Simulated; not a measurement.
# Sr2CaTeO6 and a variant

Base: a structure deposited in the COD, its atoms then relaxed with r2SCAN in this cell.

```xyz
20
Lattice="5.7992 0.0000 0.0000 0.0000 5.8376 0.0000 -5.7713 0.0000 8.2174" Properties=species:S:1:pos:R:3 pbc="T T T"
Sr   -2.8338    2.7134    6.1632
Sr   -0.0239    5.6322    6.1630
Sr    2.8617    3.1242    2.0543
Sr    0.0518    0.2054    2.0545
Ca    0.0000    2.9188    0.0000
Ca   -2.8856    0.0000    4.1087
Te    2.8996    0.0000    0.0000
Te    0.0139    2.9188    4.1087
O     1.8087    1.5551    0.3518
O     1.1048    4.4739    3.7570
O    -1.7809    4.2825    7.8657
O    -1.0769    1.3637    4.4605
O     1.3665    4.7106    0.3129
O     1.5470    1.7918    3.7958
O    -1.3386    1.1270    7.9046
O    -1.5191    4.0457    4.4216
O    -3.3202    0.1265    6.3456
O     0.4624    3.0453    5.9806
O     3.3481    5.7111    1.8719
O    -0.4345    2.7923    2.2368
```

Atoms are numbered from 1 in the order listed; like atoms form one site, named after its first atom.

Method: Kohn–Sham DFT, r2SCAN, plane waves and PAW, scalar-relativistic, 500 eV cutoff, Γ-centred 5×4×3 k-points, Fermi–Dirac smearing 0.02 eV.

Gradients in 10²¹ V/m²:

```tsv
site	atoms	V_zz base	η base	V_zz variant	η variant
Sr1	1, 3	-4.66	0.41	-4.71	0.34
Sr2	2, 4	-4.66	0.41	-4.71	0.47
Ca5	5	0.40	0.57	0.49	0.81
Ca6	6	0.40	0.57	0.96	0.37
Te7	7	0.59	0.95	-1.07	0.42
Te8	8	0.59	0.95	-1.73	0.68
O9	9, 11	9.97	0.16	9.95	0.17
O10	10, 12	9.97	0.16	9.99	0.15
O13	13, 15	9.88	0.15	9.90	0.15
O14	14, 16	9.88	0.15	9.88	0.14
O17	17, 19	10.00	0.08	9.98	0.09
O18	18, 20	10.00	0.08	10.02	0.08
```

Question: Which change was made?
A. volume scaled by 0.97, ions at fixed fractional positions
B. equal xy, yz and zx engineering shear strains of +1 %, ions at fixed fractional positions
C. volume scaled by 1.03, ions at fixed fractional positions
D. atom 5 (Ca) moved by 0.05 Å along (0.050, 0.000, 0.000) Å

Answer: B. It leaves 12 symmetry-distinct sites where the base has 6, which no other option does. The largest change of V_zz along a kept axis is on Ca6, from 0.40 to 0.96. The whole tensor moves most on Te8, by 1.45 along its most changed direction. In per cent, |V_zz| changes by +1 on Sr, 0 on O (all sites that start above 0.5, bar those whose gradient vanishes or changes sign or whose main axis turns by over 40°). Where |V_zz| stays above 0.1 and the axes keep their order, η moves most on Ca6, from 0.57 to 0.37. On Te8, Te7, Ca5 the largest principal value lies along another axis in the second run, so the two V_zz can't be compared directly.

Without spin–orbit coupling the gradients at and beside Te can be off by some per cent, at some sites by more.

Run times: 5 timed runs behind this (inputs of 20 atoms) needed 29 s to 2.2 min of wall time each (median 38 s), on 4 threads of Arm Neoverse V2. Launch command: `dft run input.yaml --threads 4 --pin off --max-ram 8192MiB --backend cpu --events-out ev --progress --plain --runs-dir out`. The hosts were shared, and the program was a development build.
